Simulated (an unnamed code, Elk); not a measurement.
# TlF: Fourier components of the all-electron density

```
CELL_PARAMETERS angstrom
-1.88550 1.88550 3.05750
1.88550 -1.88550 3.05750
1.88550 1.88550 -3.05750
ATOMIC_POSITIONS crystal
Tl 0.00000 0.00000 0.00000
F 0.50000 0.50000 0.00000
```

Atom numbers follow the list: Tl1, F2.

The cell comes from COD entry 1542071, which wasn't checked; take it as a given geometry.

Spin–orbit coupling is left out, though it moves levels of the heavy atoms by tenths of an eV or more.

Theory: DFT, PBE, all-electron APW+lo, Dirac cores, scalar-relativistic bands (Elk 11.2.3 with local patches).

Sampling and basis: a Γ-centred 9×9×9 k mesh, Fermi–Dirac smearing of 0.0136 eV, R·Kmax = 8 on the mean sphere radius, lmax = 10, no spin polarisation; the unnamed code's LAPW agrees with Elk's plain run of this crystal within 0.15 eV in the gap (where the two part, Elk's levels and gaps are left out).

|F| is in electrons for the cell listed above (2 atoms), for atoms at rest (no thermal factor, no anomalous dispersion); h k l refer to that cell's reciprocal vectors, one member of each set of equal d and |F|.

```json
{"h k l": "1 0 -1", "count": "8", "d (Å)": "3.2097", "sin θ/λ (1/Å)": "0.156", "F modulus (e)": "64.71"}
{"h k l": "1 1 -1", "count": "2", "d (Å)": "3.0575", "sin θ/λ (1/Å)": "0.164", "F modulus (e)": "?"}
{"h k l": "1 -1 0", "count": "4", "d (Å)": "2.6665", "sin θ/λ (1/Å)": "0.188", "F modulus (e)": "76.99"}
{"h k l": "0 2 -1", "count": "8", "d (Å)": "2.0096", "sin θ/λ (1/Å)": "0.249", "F modulus (e)": "70.83"}
{"h k l": "1 -1 -1", "count": "4", "d (Å)": "1.8855", "sin θ/λ (1/Å)": "0.265", "F modulus (e)": "69.24"}
{"h k l": "1 2 -2", "count": "8", "d (Å)": "1.7931", "sin θ/λ (1/Å)": "0.279", "F modulus (e)": "57.13"}
{"h k l": "0 1 1", "count": "16", "d (Å)": "1.6257", "sin θ/λ (1/Å)": "0.308", "F modulus (e)": "55.42"}
{"h k l": "0 2 0", "count": "8", "d (Å)": "1.6049", "sin θ/λ (1/Å)": "0.312", "F modulus (e)": "64.97"}
{"h k l": "2 2 -2", "count": "2", "d (Å)": "1.5288", "sin θ/λ (1/Å)": "0.327", "F modulus (e)": "63.63"}
{"h k l": "2 -2 0", "count": "4", "d (Å)": "1.3332", "sin θ/λ (1/Å)": "0.375", "F modulus (e)": "?"}
{"h k l": "2 2 -1", "count": "8", "d (Å)": "1.3262", "sin θ/λ (1/Å)": "0.377", "F modulus (e)": "59.53"}
{"h k l": "3 0 -2", "count": "16", "d (Å)": "1.2994", "sin θ/λ (1/Å)": "0.385", "F modulus (e)": "?"}
```

Question: Fill in the row 2 -2 0.

Answer: |F| = 59.68 e.

Question: Fill in the row 3 0 -2.

Answer: |F| = 51.08 e.

Question: Fill in the row 1 1 -1.

Answer: |F| = 79.41 e.

Question: What is F(000)?

Answer: The number of electrons in the cell, 90.

Wall times with 2 atoms in the input: unnamed code, 27 s on one thread of Intel Xeon 6975P-C (Granite Rapids). The unnamed code was a development build.
